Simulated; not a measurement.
Molecular dynamics on a 2×2×2 supercell (16 atoms) of HgTe (F-43m), relaxed with r2SCAN. Forces come from r2SCAN: constant energy and volume (NVE), velocities drawn at 100 K, steps of 2 fs. Computed, non-magnetic; the trajectory is short and the cell small, so nothing here is a converged average.

```yaml
crystal:
  lattice:
    - [0.0, 6.5783945715, 6.5783945715]
    - [6.5783945715, 0.0, 6.5783945715]
    - [6.5783945715, 6.5783945715, 0.0]
  atoms:
    - { symbol: Hg, position: [0.0, 0.0, 0.0] }
    - { symbol: Te, position: [0.125, 0.125, 0.125] }
    - { symbol: Hg, position: [0.0, 0.0, 0.5] }
    - { symbol: Te, position: [0.125, 0.125, 0.625] }
    - { symbol: Hg, position: [0.0, 0.5, 0.0] }
    - { symbol: Te, position: [0.125, 0.625, 0.125] }
    - { symbol: Hg, position: [0.0, 0.5, 0.5] }
    - { symbol: Te, position: [0.125, 0.625, 0.625] }
    - { symbol: Hg, position: [0.5, 0.0, 0.0] }
    - { symbol: Te, position: [0.625, 0.125, 0.125] }
    - { symbol: Hg, position: [0.5, 0.0, 0.5] }
    - { symbol: Te, position: [0.625, 0.125, 0.625] }
    - { symbol: Hg, position: [0.5, 0.5, 0.0] }
    - { symbol: Te, position: [0.625, 0.625, 0.125] }
    - { symbol: Hg, position: [0.5, 0.5, 0.5] }
    - { symbol: Te, position: [0.625, 0.625, 0.625] }
kpoints:
  mp_grid: { grid: [2, 2, 2] }
hamiltonian:
  xc: r2scan
scf:
  occupations: { method: fermi_dirac, width: 0.02 }
md:
  ensemble: nve
  temperature: 100
  timestep: 2.0
  n_steps: 30
  initial_velocities: maxwell_boltzmann
  seed: 4298
```

Run as `dft run input.yaml --threads 4 --pin off --max-ram 3686MiB --backend cpu --events-out ev --progress --plain --runs-dir out`.

```csv
step,t (fs),T (K),free energy F from step 0 (meV/atom),kinetic energy (meV/atom),largest force (eV/Å)
0,0,100,0.0,12.1,0.00
1,2,100,0.0,12.1,0.03
2,4,100,0.0,12.1,0.06
3,6,99,0.1,12.0,0.08
4,8,99,0.2,11.9,0.11
5,10,98,0.3,11.8,0.14
6,12,97,0.4,11.7,0.16
7,14,96,0.5,11.6,0.19
8,16,94,0.7,11.4,0.21
9,18,93,0.9,11.3,0.24
10,20,91,1.1,11.1,0.26
```

The temperature goes from 100 K to 91 K in 20 fs. The conserved energy stays within 0.00 meV an atom. By the last step the atoms have moved 0.02 Å in the root mean square, the drift of the whole cell taken out, 0.05 Å at most. The job's limit cut the run after 10 of 30 steps.

Positions (Å) and forces (eV/Å) at step 10:
```
Hg  -0.004  -0.006   0.003    -0.009   0.070  -0.051
Te   1.645   1.651   1.631     0.024  -0.003   0.025
Hg   3.302   3.287  -0.009     0.008   0.044  -0.011
Te   4.958   4.937   1.645    -0.139  -0.044  -0.026
Hg   3.292   0.015   3.285    -0.008   0.050  -0.008
Te   4.923   1.652   4.939     0.023   0.040   0.053
Hg   6.568   3.293   3.294     0.039  -0.040   0.046
Te   8.240   4.943   4.914    -0.055  -0.046   0.122
Hg   0.026   3.286   3.279    -0.072  -0.037   0.131
Te   1.655   4.951   4.946    -0.068  -0.110  -0.054
Hg   3.279   6.570   3.270     0.027  -0.019  -0.011
Te   4.913   8.182   4.941     0.147   0.194  -0.087
Hg   3.273   3.305   6.600     0.041  -0.032  -0.006
Te   4.926   4.931   8.255     0.089   0.000  -0.094
Hg   6.568   6.565   6.564     0.049  -0.029   0.074
Te   8.225   8.222   8.239    -0.095  -0.036  -0.102
```

Run time: the r2SCAN dynamics run behind this (16 atoms in its input) was stopped at its time limit after 7.6 min of wall time on 4 threads (processor not recorded). The program was a development build.
